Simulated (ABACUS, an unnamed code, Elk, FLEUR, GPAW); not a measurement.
**Fitting the PBE energy curve of Rb**

```
CELL_PARAMETERS angstrom
-2.80250 2.80250 2.80250
2.80250 -2.80250 2.80250
2.80250 2.80250 -2.80250
ATOMIC_POSITIONS crystal
Rb 0.00000 0.00000 0.00000
```

The cell was scaled at fixed shape and fractions and run with Elk, all-electron APW+lo, large basis; PBE, k mesh 7 × 7 × 7 on the cell of 1 atom, fermi-dirac occupations of 0.05 eV, no spin polarisation, no spin-orbit coupling. Energies are those that the program minimises, any entropy of the smearing included. For a metal such a mesh isn't converged to the digits shown.

```csv
V (Å³/atom),energy over the lowest row (meV/atom)
82.7608,7.269
84.5217,?
86.2825,2.158
88.0434,0.769
89.8043,0.072
91.5651,0.000
93.3260,0.504
```

Question: Fit the third-order Birch-Murnaghan form, give V0, B0 and B′, and predict the energy left open.

Answer: With y = (V0/V)^(2/3), E = E0 + (9 V0 B0/16) [(y - 1)³ B′ + (y - 1)² (6 - 4y)]. Least squares through the rows shown give V0 = 90.8860 Å³/atom, E0 = -0.043 meV, B0 = 2.790 GPa (1 eV/Å³ = 160.218 GPa) and B′ = 3.68, with a largest miss of 0.002 meV. At V = 84.5217 the form with these constants gives 4.301 meV; the run gave 4.299 meV an atom. Other set-ups at this level, from all their volumes (Å³/atom, GPa): ABACUS, PseudoDojo NC SR 0.4.1 PBE standard, plane waves: V0 90.910, B0 2.781; the unnamed code, unnamed-code PAW (earlier soft set): V0 90.900, B0 2.782; FLEUR, all-electron, FLAPW: V0 90.895, B0 2.776; GPAW, PAW data sets generated for this functional: V0 90.943, B0 2.827.

Wall-clock times, where recorded: PBE equation of state in the unnamed code, 7.5 s on one thread, on Intel Xeon processors. Time covers all that its run computed. The hosts were shared with other jobs. The unnamed code was a development build.
